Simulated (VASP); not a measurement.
Here is a VASP 6.6.1 calculation.

File run.py:

```python
from ase.calculators.vasp import Vasp
from ase.dft.bandgap import bandgap
from ase.io import read

atoms = read('CuCl2.xyz')
calc = Vasp(
    directory='calc',
    xc='lda',
    pp='LDA',
    setups='minimal',
    prec='Accurate',
    encut=500,
    ediff=1e-06,
    ismear=0,
    sigma=0.1,
    lreal=False,
    lasph=True,
    nelm=80,
    algo='Normal',
    isif=2,
    lwave=False,
    lcharg=True,
    lelf=True,
    lvhar=True,
    kpts=[8, 8, 8],
    gamma=True,
)
atoms.calc = calc

print('energy (eV):', atoms.get_potential_energy())
print('free energy (eV):', atoms.get_potential_energy(force_consistent=True))
print('forces (eV/A):')
print(atoms.get_forces())
print('stress (eV/A^3, Voigt):', atoms.get_stress())
print('Fermi level (eV):', calc.get_fermi_level())
gap, top, bottom = bandgap(calc)
print('band gap (eV):', gap, 'from (spin, k, band)', top, 'to', bottom)
```

Contents of CuCl2.xyz:

```xyz
3
Lattice="-2.2548590000 2.2548590000 6.8599030000 2.2548590000 -2.2548590000 6.8599030000 2.2548590000 2.2548590000 -6.8599030000" Properties=species:S:1:pos:R:3 pbc="T T T"
Cu     0.0000000000      0.0000000000      0.0000000000
Cl     2.2548590000      0.0000000000      0.0000000000
Cl     0.0000000000      2.2548590000      0.0000000000
```

Potentials or basis: VASP PAW LDA potentials, release 64 (Cu, Cl).

Launch:

```sh
$ python run.py
```

Q: Estimate the band gap on the k mesh.

A: None (metal or under the smearing width).

Q: Estimate the pressure.

A: -1.9 GPa.

Stress tensor (GPa, compression positive):
```
-2.80  0.00  0.00
 0.00 -2.80  0.00
 0.00  0.00 -0.06
```

Caveat: an odd number of electrons without spin polarisation forces a metal; a magnetic or distorted state may lie lower; the run has no spin polarisation; semilocal functionals often make such compounds metallic where correlation or magnetic order opens a gap, which also shifts bond lengths. With open d or f shells a metallic result of LDA can be an artefact of self-interaction; +U or a hybrid may open a gap.

Time and hardware: the LDA single point behind this (3 atoms in its input) took 4.4 min of wall time on one MPI rank of Intel Xeon Platinum 8259CL (Skylake/Cascade Lake). The host was shared with other jobs.
